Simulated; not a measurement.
## Time against size: PBE, supercells of HfO2, on 8 × H100

All times were clocked for whole runs of the program, start-up included, one run at a time with no other job on the machine: a node with eight NVIDIA H100 80GB cards and 96 AMD EPYC 7R13 cores. Times and memory are rounded to two significant figures, and ratios are formed from the unrounded values. A row is a single run, so small differences between rows aren't established. Precision is the program's default, which can work at lower precision in parts of a run. Card memory is the largest of readings taken every 0.4 s, so short peaks can be missed, and it isn't given for runs under about 3 s. It shows what a run took, which needn't be the least that it can run in: the program holds more work at once where threads and free memory allow.

The smallest member is a 3×3×2 supercell of HfO2 (P2_1/c), atoms displaced at random by about 0.04 Å along each cell vector. Its input:

```yaml
crystal:
  lattice:
    - [15.282525, 0.000000, 0.000000]
    - [0.000000, 15.451935, 0.000000]
    - [-1.752338, 0.000000, 10.405906]
  atoms:
    - { symbol: Hf, position: [0.098165, 0.150972, 0.355450] }
    - { symbol: Hf, position: [0.241672, 0.321517, 0.390732] }
    - { symbol: Hf, position: [0.240202, 0.178700, 0.141973] }
    # ... 212 more atoms, left out here ...
    - { symbol: O, position: [0.692585, 0.724252, 0.921058] }
kpoints:
  mp_grid: { grid: [1, 1, 1] }
hamiltonian:
  xc: pbe
  pseudopotentials: { paw: { folder: soft_1 } }
scf:
  occupations: { method: fixed }
output: { forces: true }
```

The program chose a cutoff of 420 eV. The folder soft_1 holds one of the program's own sets of PAW files, generated with PBE and used with every functional where the input names it.

Command, without the flags for output files and display:

```bash
dft run input.yaml --backend cuda --devices 0,1,2,3,4,5,6,7
```

```csv
atoms,electrons,k mesh,k points,plane waves,dense FFT grid,bands at the start,SCF iterations,threads,the cards share,wall time,SCF clock,outside it,host memory (GiB),fullest card (GiB),remarks
216,2736,1×1×1,1,48105,108×108×72,1642,12,48,"the one k point, in part",8.4 s,1.8 s,6.6 s,2.7,6.3,
324,4104,1×1×1,1,72085,108×108×108,2463,13,48,"the one k point, in part",9.6 s,3.0 s,6.6 s,2.9,11,
576,7296,1×1×1,1,128123,144×144×108,4378,13,48,"the one k point, in part",15 s,8.2 s,7.1 s,3.6,28,
960,12160,1×1×1,1,213535,180×144×144,7296,14,48,"the one k point, in part",33 s,26 s,7.6 s,4.9,70,card 70 of 80 GiB; subspace 2→1; real-space projectors
```

The SCF clock is the program's own. It runs from the start of the first SCF loop to the final result and holds forces, stress, later SCFs and response steps. Outside it lie start-up, exit and the set-up ahead of the first loop, which depends on the cell and the method.

Runs at Γ alone can use real arithmetic, which is cheaper than at other k points.

«subspace a→b»: the factor that sizes the eigensolver's work panels (the Davidson subspace factor) was cut from a to b to fit the card. «real-space projectors»: the card applied the projectors on the grid points about the atoms, another method than in rows without this remark. «card a of b GiB» or «host a of b GiB»: the run took three quarters or more of a card's memory (or the program reckoned to fill 85 % of what was free), or 60 % or more of the host memory that it had. The program fits its work to the free memory, so such a run may be limited by memory even where its log doesn't say so. Rows whose remarks tell of memory aren't like for like with rows without. Of long logs only the start and the end were kept, so a limit that memory set in between can be missed. Where the cards share one k point, they share only part of the work.

One k point is too coarse a mesh for the properties of small cells; the series shows cost alone.

Of the smallest member's 8.4 s, 6.6 s lies outside the SCF clock, so the wall time grows less with size than the clocked work: from 216 to 576 atoms the wall time changes by a factor of 1.8, and the time on the SCF clock by 4.5. The smallest member has under 2 s on the SCF clock, so these factors are rough.

Problem. How long does the member with 768 atoms take (1×1×1 mesh, 1 k point, 170789 plane waves, 5837 bands)?

Solution. 23 s, in 14 SCF iterations, with 4.2 GiB of host memory and 47 GiB on the fullest card. Of the wall time 16 s is on the SCF clock and 7.1 s outside. The cards share the one k point, in part, with 48 host threads. Remarks: real-space projectors.
